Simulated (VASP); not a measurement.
# FeSi2 (Linzhiite) (P4/mmm) in VASP: notebook

The runs below take FeSi2 (Linzhiite) through relaxation of cell and atoms, with RPBE.

Program: VASP 6.6.1. These are calculated values, not measurements. Logs are shortened: lines on timing, memory, paths and dates and some standing lists are left out, and cuts for length are marked.

## (1) Starting point

Symmetry: P4/mmm, No. 123, tetragonal system. Conventional cell: a = 2.684 Å, b = 2.684 Å, c = 5.128 Å, α = 90.00°, β = 90.00°, γ = 90.00°. Fe (site symmetry 4/mmm) is surrounded by 8 Si at 2.35 Å and 4 Fe at 2.68 Å. Si (site symmetry 4mm) is surrounded by 4 Fe at 2.35 Å and 5 Si at 2.36 to 2.68 Å.

## (2) Relaxation of cell and atoms, RPBE

The input, INCAR:

```
SYSTEM = FeSi2
PREC     = Accurate       ! precision mode
ENCUT    = 600            ! plane-wave cutoff, eV
EDIFF    = 1E-6           ! SCF threshold, eV
ISMEAR   = 1              ! smearing method
SIGMA    = 0.1            ! smearing width, eV
LREAL    = .FALSE.        ! projectors in reciprocal space
LASPH    = .TRUE.         ! aspherical terms in the spheres
NELM     = 80             ! most SCF steps
ALGO     = Normal         ! electronic algorithm
ISIF     = 3              ! what is computed and relaxed
LWAVE    = .FALSE.        ! write WAVECAR
LCHARG   = .FALSE.        ! write CHGCAR
GGA      = RP             ! functional
IBRION   = 2              ! ionic algorithm
NSW      = 90             ! ionic steps
EDIFFG   = -0.01          ! ionic threshold
```

The input, KPOINTS:

```
Automatic mesh
0
G
  14 14 8
  0 0 0
```

The input, POSCAR:

```
FeSi2
1.0
    2.6840000000      0.0000000000      0.0000000000
    0.0000000000      2.6840000000      0.0000000000
    0.0000000000      0.0000000000      5.1280000000
Fe Si
1 2
Direct
    0.0000000000      0.0000000000      0.0000000000
    0.5000000000      0.5000000000      0.2700000000
    0.5000000000      0.5000000000      0.7300000000
```

Potentials or basis: VASP PAW PBE potentials, release 64 (Fe, Si).

Run with:

```bash
cat potpaw_PBE.64/Fe/POTCAR potpaw_PBE.64/Si/POTCAR > POTCAR
mpirun -np 1 vasp_std > vasp.out
```

OUTCAR:

```text
SYSTEM = FeSi2
   PREC = Accurate
   ENCUT = 600
   EDIFF = 1E-6
   ISMEAR = 1
   LREAL = .FALSE.
   LASPH = .TRUE.
   NELM = 80
   ISIF = 3
   GGA = RP
   IBRION = 2
   NSW = 90
   EDIFFG = -0.01

 ion  position               nearest neighbor table
   1  0.000  0.000  0.000-   2 2.35   3 2.35   2 2.35   3 2.35   2 2.35   3 2.35   2 2.35   3 2.35

   2  0.500  0.500  0.270-   1 2.35   1 2.35   1 2.35   1 2.35   3 2.36   3 2.77
   3  0.500  0.500  0.730-   1 2.35   1 2.35   1 2.35   1 2.35   2 2.36   2 2.77

  LATTYP: Found a simple tetragonal cell.
 ALAT       =     2.6840000000
 C/A-ratio  =     1.9105812221

  Lattice vectors:

 A1 = (   2.6840000000,   0.0000000000,   0.0000000000)
 A2 = (   0.0000000000,   2.6840000000,   0.0000000000)
 A3 = (   0.0000000000,   0.0000000000,   5.1280000000)

Analysis of symmetry for initial positions (statically):
=====================================================================
 Subroutine PRICEL returns:
 Original cell was already a primitive cell.

 Routine SETGRP: Setting up the symmetry group for a
 simple tetragonal supercell.

 Subroutine GETGRP returns: Found 16 space group operations
 (whereof 16 operations were pure point group operations)
 out of a pool of 16 trial point group operations.

The static configuration has the point symmetry D_4h.

Analysis of symmetry for dynamics (positions and initial velocities):
=====================================================================
 Subroutine PRICEL returns:
 Original cell was already a primitive cell.

 Routine SETGRP: Setting up the symmetry group for a
 simple tetragonal supercell.

 Subroutine GETGRP returns: Found 16 space group operations
 (whereof 16 operations were pure point group operations)
 out of a pool of 16 trial point group operations.

The dynamic configuration has the point symmetry D_4h.

 Subroutine INISYM returns: Found 16 space group operations
 (whereof 16 operations are pure point group operations),
 and found     1 'primitive' translations

----------------------------------------------------------------------------------------

                                     Primitive cell

  volume of cell :      36.9414

  direct lattice vectors                    reciprocal lattice vectors
     2.684000000  0.000000000  0.000000000     0.372578241  0.000000000  0.000000000
     0.000000000  2.684000000  0.000000000     0.000000000  0.372578241  0.000000000
     0.000000000  0.000000000  5.128000000     0.000000000  0.000000000  0.195007800

  length of vectors
     2.684000000  2.684000000  5.128000000     0.372578241  0.372578241  0.195007800

  position of ions in fractional coordinates (direct lattice)
     0.000000000  0.000000000  0.000000000
     0.500000000  0.500000000  0.270000000
     0.500000000  0.500000000  0.730000000

  ion indices of the primitive-cell ions
   primitive index   ion index
                 1           1
                 2           2
                 3           3

----------------------------------------------------------------------------------------

 KPOINTS: Automatic mesh

Automatic generation of k-mesh.
 Grid dimensions read from file:
 generate k-points for:   14   14    8

 Generating k-lattice:

  Cartesian coordinates                     Fractional coordinates (reciprocal lattice)
     0.026612732  0.000000000  0.000000000     0.071428571  0.000000000  0.000000000
     0.000000000  0.026612732  0.000000000     0.000000000  0.071428571  0.000000000
     0.000000000  0.000000000  0.024375975     0.000000000  0.000000000  0.125000000

  Length of vectors
     0.026612732  0.026612732  0.024375975

  Shift w.r.t. Gamma in fractional coordinates (k-lattice)
     0.000000000  0.000000000  0.000000000

 Subroutine IBZKPT returns following result:
 ===========================================

 Found    180 irreducible k-points:

 Following reciprocal coordinates:
            Coordinates               Weight
  0.000000  0.000000  0.000000      1.000000
  0.071429  0.000000  0.000000      4.000000
  0.142857  0.000000  0.000000      4.000000
  0.214286  0.000000  0.000000      4.000000
  0.285714  0.000000  0.000000      4.000000
  0.357143  0.000000  0.000000      4.000000
[... 16 lines left out ...]
  0.285714  0.214286  0.000000      8.000000
  0.357143  0.214286  0.000000      8.000000
 [... further k-points ...]
   k-points           NKPTS =    180   k-points in BZ     NKDIM =    180   number of bands    NBANDS=     12
   number of dos      NEDOS =    301   number of ions     NIONS =      3
   total plane-waves  NPLWV =  24192
   dimension x,y,z NGX =    24 NGY =   24 NGZ =   42
   dimension x,y,z NGXF=    48 NGYF=   48 NGZF=   84
   ions per type =               1   2
   NGX,Y,Z   is equivalent  to a cutoff of  14.87, 14.87, 13.62 a.u.
   NGXF,Y,Z  is equivalent  to a cutoff of  29.73, 29.73, 27.23 a.u.
 SYSTEM =  FeSi2
   PREC   = accura    normal or accurate (medium, high low for compatibility)
   ISTART =      0    job   : 0-new  1-cont  2-samecut
   ICHARG =      2    charge: 1-file 2-atom 10-const
   ISPIN  =      1    spin polarized calculation?
   LNONCOLLINEAR =      F non collinear calculations
   LSORBIT =      F    spin-orbit coupling
   LASPH  =      T    aspherical Exc in radial PAW
   ENCUT  =  600.0 eV  44.10 Ry    6.64 a.u.   5.36  5.36 10.24*2*pi/ulx,y,z
   NELM   =     80;   NELMIN=  2; NELMDL= -5     # of ELM steps
   EDIFF  = 0.1E-05   stopping-criterion for ELM
   LREAL  =      F    real-space projection
   EDIFFG = -.1E-01   stopping-criterion for IOM
   NSW    =     90    number of steps for IOM
   IBRION =      2    ionic relax: 0-MD 1-quasi-New 2-CG
   NFREE  =      1    steps in history (QN), initial steepest desc. (CG)
   ISIF   =      3    stress and relaxation
   ISYM   =      2    0-nonsym 1-usesym 2-fastsym
   POTIM  = 0.5000    time-step for ionic-motion
   TEBEG  =    0.0;   TEEND  =   0.0 temperature during run
   PSTRESS=    0.0 pullay stress
   NELECT =      16.0000    total number of electrons
   NUPDOWN=      -1.0000    fix difference up-down
   EMIN   =  10.00;   EMAX   =-10.00  energy-range for DOS
   EFERMI =   0.00;   METHOD = LEGACY
   ISMEAR =     1;   SIGMA  =   0.10  broadening in eV -4-tet -1-fermi 0-gaus
   EFERMI_NEDOS =   21; number of points for ismear=-14 and -15
   IALGO  =     38    algorithm
   IMIX   =      4    mixing-type and parameters
     AMIX     =   0.40;   BMIX     =  1.00
     AMIX_MAG =   1.60;   BMIX_MAG =  1.00
  volume/ion in A,a.u.               =      12.31        83.10
  Fermi-wavevector in a.u.,A,eV,Ry     =   1.238636  2.340683 20.874330  1.534220
  Thomas-Fermi vector in A             =   2.373153
   LORBIT       =      0    0 simple, 1 ext, 2 COOP (PROOUT), +10 PAW based schemes
   GGA     = RP    functional components
   LHFCALC =     F    Hartree Fock is set to
   AEXX    =    0.0000 exact exchange contribution
   IVDW    =     0    specifies the selected vdW correction
   LEPSILON=     F    determine dielectric tensor
   LRPA    =     F    only Hartree local field effects (RPA)
 conjugate gradient relaxation of ions
 non-spin polarized calculation
 Methfessel and Paxton  Order N= 1 SIGMA  =   0.10
  energy-cutoff  :      600.00
  volume of cell :       36.94
 maximum number of plane-waves:      1252
 NGX is ok and might be reduce to    24
   NGX = 11   NGY = 11   NGZ = 21

--------------------------------------- Ionic step        1  -------------------------------------------

 number of electron      16.0000000 magnetization

 Free energy of the ion-electron system (eV)
  ---------------------------------------------------
  ext. energy  EPLUGINS =         0.00000000
  ---------------------------------------------------
  free energy    TOTEN  =       -19.04614420 eV

  energy without entropy =      -19.04602751  energy(sigma->0) =      -19.04610530

 E-fermi :  10.1346     XC(G=0): -11.9495

 val. band max:       10.1330533126   @ k =   0.4286   0.4286   0.1250
 cond. band min:      10.1489305052   @ k =   0.4286   0.2143   0.0000
 fundamental gap:      0.0158771926
 Fermi energy:        10.1346349603

 k-point     1 :       0.0000    0.0000    0.0000
  band No.  band energies     occupation
      1      -3.8625      2.00000
      2       0.8905      2.00000
      3       2.1290      2.00000
      4       6.5315      2.00000
      5       8.4527      2.00000
      6       8.5739      2.00000
      7       8.5739      2.00000
      8       9.4028      2.00000
      9      14.7099      0.00000
     10      14.7099      0.00000
     11      16.6001      0.00000
     12      17.2151      0.00000
[... 331 lines left out ...]
 k-point    24 :       0.3571    0.2143    0.0000
  band No.  band energies     occupation
      1      -0.5664      2.00000
      2       3.1265      2.00000
      3       4.5193      2.00000
      4       5.1301      2.00000
      5       6.4410      2.00000
      6       7.7142      2.00000
      7       8.0940      2.00000
      8       9.5404      2.00000
      9      10.1179      1.27870
     10      12.6558      0.00000
     11      12.8387      0.00000
     12      14.1769      0.00000

 [... further k-points ...]

------------------------ aborting loop because EDIFF is reached ----------------------------------------

  FORCE on cell =-STRESS in cart. coord.  units (eV):
  Direction    XX          YY          ZZ          XY          YZ          ZX
  --------------------------------------------------------------------------------------
  -------------------------------------------------------------------------------------
  Total        1.6189678      1.6189678      1.1917531      0.0000000      0.0000000      0.0000000
  in kB       70.2159453     70.2159453     51.6872981      0.0000000      0.0000000      0.0000000
  external PRESSURE =      64.0397296 kB  Pullay stress =       0.0000000 kB
[... 170 lines left out ...]
  energy  without entropy=      -19.0771333592  energy(sigma->0) =      -19.07707019

--------------------------------------- Ionic step        6  -------------------------------------------

 number of electron      16.0000002 magnetization

 Free energy of the ion-electron system (eV)
  ---------------------------------------------------
  ext. energy  EPLUGINS =         0.00000000
  ---------------------------------------------------
  free energy    TOTEN  =       -19.07707837 eV

  energy without entropy =      -19.07716442  energy(sigma->0) =      -19.07710705

 E-fermi :   9.7507     XC(G=0): -11.8176

 val. band max:        9.7301197726   @ k =   0.5000   0.2857   0.0000
 cond. band min:       9.7511873918   @ k =   0.4286   0.4286   0.0000
 fundamental gap:      0.0210676192
 Fermi energy:         9.7506909747

 k-point     1 :       0.0000    0.0000    0.0000
  band No.  band energies     occupation
      1      -3.9980      2.00000
      2       0.6768      2.00000
      3       1.9379      2.00000
      4       6.3664      2.00000
      5       8.1546      2.00000
      6       8.2850      2.00000
      7       8.2851      2.00000
      8       9.0791      2.00000
      9      14.1272      0.00000
     10      14.1272      0.00000
     11      16.1931      0.00000
     12      16.7093      0.00000
[... 331 lines left out ...]
 k-point    24 :       0.3571    0.2143    0.0000
  band No.  band energies     occupation
      1      -0.7932      2.00000
      2       2.9051      2.00000
      3       4.3222      2.00000
      4       4.8169      2.00000
      5       6.2344      2.00000
      6       7.4264      2.00000
      7       7.8188      2.00000
      8       9.2202      2.00000
      9       9.7262      1.40075
     10      12.1349      0.00000
     11      12.2922      0.00000
     12      13.7159      0.00000

 [... further k-points ...]

------------------------ aborting loop because EDIFF is reached ----------------------------------------

  FORCE on cell =-STRESS in cart. coord.  units (eV):
  Direction    XX          YY          ZZ          XY          YZ          ZX
  --------------------------------------------------------------------------------------
  -------------------------------------------------------------------------------------
  Total        0.0185606      0.0185606      0.0057255      0.0000000      0.0000000      0.0000000
  in kB        0.7812473      0.7812473      0.2409956      0.0000000      0.0000000      0.0000000
  external PRESSURE =       0.6011634 kB  Pullay stress =       0.0000000 kB
[... 18 lines left out ...]
  FREE ENERGIE OF THE ION-ELECTRON SYSTEM (eV)
  ---------------------------------------------------
  free  energy   TOTEN  =       -19.0770783660 eV

  energy  without entropy=      -19.0771644175  energy(sigma->0) =      -19.07710705

 reached required accuracy - stopping structural energy minimisation
```

Wall time 3.7 min (1 thread of Intel Xeon Platinum 8259CL at 2.50GHz (Skylake/Cascade Lake), shared host); peak memory 0.25 GiB.

Results:

```
Free energy                            : -19.0771 eV
Relaxed volume                         : 12.69 Å³/atom
Relaxed cell                           : a = 2.715 Å, b = 2.715 Å, c = 5.163 Å, α = 90.00°, β = 90.00°, γ = 90.00°
Space group after relaxing (to 0.05 Å) : P4/mmm (No. 123)
Energy gained by relaxing              : 10.3 meV/atom
Ionic steps                            : 6
Pressure after relaxing                : 0.1 GPa
Band gap on the k mesh                 : none (metal or under the smearing width)
```

The path:
```
step  energy change (eV)  largest force (eV/Å)  pressure (GPa)  volume (Å³)
   1              0.0000                0.5979            6.40        36.94
   2              0.0130                0.5612           -6.96        39.64
   3             -0.0307                0.0331           -0.18        38.13
   4             -0.0307                0.0438           -0.12        38.10
   5             -0.0309                0.0200            0.17        38.04
   6             -0.0309                0.0007            0.06        38.06
```

Final structure:
```
Fe Si
1.0
     2.71526    0.00000    0.00000
     0.00000    2.71526    0.00000
     0.00000    0.00000    5.16288
Fe Si
1 2
Direct
  0.00000 0.00000 0.00000
  0.50000 0.50000 0.27275
  0.50000 0.50000 0.72725
```

Levels at points of the mesh, in eV from the Fermi level:
```tsv
k point	band 5	band 6	band 7	band 8	band 9	band 10	band 11	band 12
(0.00, 0.00, 0.00)	-1.60	-1.47	-1.47	-0.67	4.38	4.38	6.44	6.96
(0.50, 0.00, 0.00)	-3.74	-3.01	-2.03	-1.07	0.10	1.32	2.25	7.76
(0.50, 0.50, 0.00)	-4.40	-3.40	-2.14	0.16	0.22	2.52	2.94	2.94
(0.00, 0.00, 0.50)	-2.38	-1.51	-1.51	-0.67	2.41	5.55	5.55	6.25
(0.50, 0.00, 0.50)	-3.13	-2.30	-2.02	-1.08	0.56	2.34	4.57	4.89
(0.50, 0.50, 0.50)	-3.24	-3.24	-1.70	0.16	0.33	0.33	1.21	2.56
```

Caveat: the PAW data sets were made with another functional, which shifts forces and pressure a little. RPBE and its kin give volumes clearly too large for solids.

## (3) Relaxation of cell and atoms, RPBE

This run uses another cell than the first one, of 12.69 Å³/atom, 1.030 times its volume.

Edit INCAR of step 2 so:

```diff
@@ -3,3 +3,3 @@
 ENCUT    = 600            ! plane-wave cutoff, eV
-EDIFF    = 1E-6           ! SCF threshold, eV
+EDIFF    = 1E-7           ! SCF threshold, eV
 ISMEAR   = 1              ! smearing method
@@ -16,2 +16,2 @@
 NSW      = 90             ! ionic steps
-EDIFFG   = -0.01          ! ionic threshold
+EDIFFG   = -0.005         ! ionic threshold
```

KPOINTS is that of step 2.

The input, POSCAR:

```
FeSi2                                   
1.0
    2.7152599411      0.0000000000     -0.0000000000
    0.0000000000      2.7152599411      0.0000000000
    0.0000000000      0.0000000000      5.1628750150
  Fe              Si            
     1     2
Direct
     0.0000000000000000    0.0000000000000000    0.0000000000000000
     0.5000000000000000    0.5000000000000000    0.2727503764295543
     0.5000000000000000    0.5000000000000000    0.7272496235704458
```

Potentials or basis: VASP PAW PBE potentials, release 64 (Fe, Si).

Run with:

```bash
cat potpaw_PBE.64/Fe/POTCAR potpaw_PBE.64/Si/POTCAR > POTCAR
mpirun -np 1 vasp_std > vasp.out
```

Wall time 2.8 min (1 thread of Intel Xeon Platinum 8259CL at 2.50GHz (Skylake/Cascade Lake), shared host); peak memory 0.25 GiB.

It converged, with:

| Item | Value |
| --- | --- |
| Free energy | -19.0773 eV |
| Relaxed volume | 12.69 Å³/atom |
| Relaxed cell | a = 2.716 Å, b = 2.716 Å, c = 5.163 Å, α = 90.00°, β = 90.00°, γ = 90.00° |
| Space group after relaxing (to 0.05 Å) | P4/mmm (No. 123) |
| Energy gained by relaxing | 0.0 meV/atom |
| Ionic steps | 3 |
| Pressure after relaxing | 0.0 GPa |
| Band gap on the k mesh | none (metal or under the smearing width) |

Forces on the atoms (eV/Å):
```
Fe   0.000  0.000  0.000
Si   0.000  0.000 -0.002
Si   0.000  0.000  0.002
```

Final structure:
```cif
data_structure
_symmetry_space_group_name_H-M 'P 1'
_symmetry_Int_Tables_number 1
_cell_length_a 2.7157
_cell_length_b 2.7157
_cell_length_c 5.1632
_cell_angle_alpha 90.000
_cell_angle_beta 90.000
_cell_angle_gamma 90.000
_cell_volume 38.08
loop_
_atom_site_label
_atom_site_type_symbol
_atom_site_fract_x
_atom_site_fract_y
_atom_site_fract_z
_atom_site_occupancy
Fe1 Fe 0.00000 0.00000 0.00000 1
Si1 Si 0.50000 0.50000 0.27275 1
Si2 Si 0.50000 0.50000 0.72725 1
```

Levels at points of the mesh, in eV from the Fermi level:
| k point | band 6 | band 7 | band 8 | band 9 | band 10 | band 11 |
| --- | --- | --- | --- | --- | --- | --- |
| (0.00, 0.00, 0.00) | -1.46 | -1.46 | -0.67 | 4.37 | 4.37 | 6.44 |
| (0.50, 0.00, 0.00) | -3.01 | -2.03 | -1.07 | 0.10 | 1.32 | 2.25 |
| (0.50, 0.50, 0.00) | -3.40 | -2.14 | 0.16 | 0.21 | 2.52 | 2.94 |
| (0.00, 0.00, 0.50) | -1.51 | -1.51 | -0.67 | 2.41 | 5.55 | 5.55 |
| (0.50, 0.00, 0.50) | -2.30 | -2.02 | -1.08 | 0.56 | 2.34 | 4.57 |
| (0.50, 0.50, 0.50) | -3.24 | -1.70 | 0.16 | 0.33 | 0.33 | 1.21 |

Caveat: the PAW data sets were made with another functional, which shifts forces and pressure a little. Spin polarisation is off, so any magnetic state and its effect on volume and gap are missing.
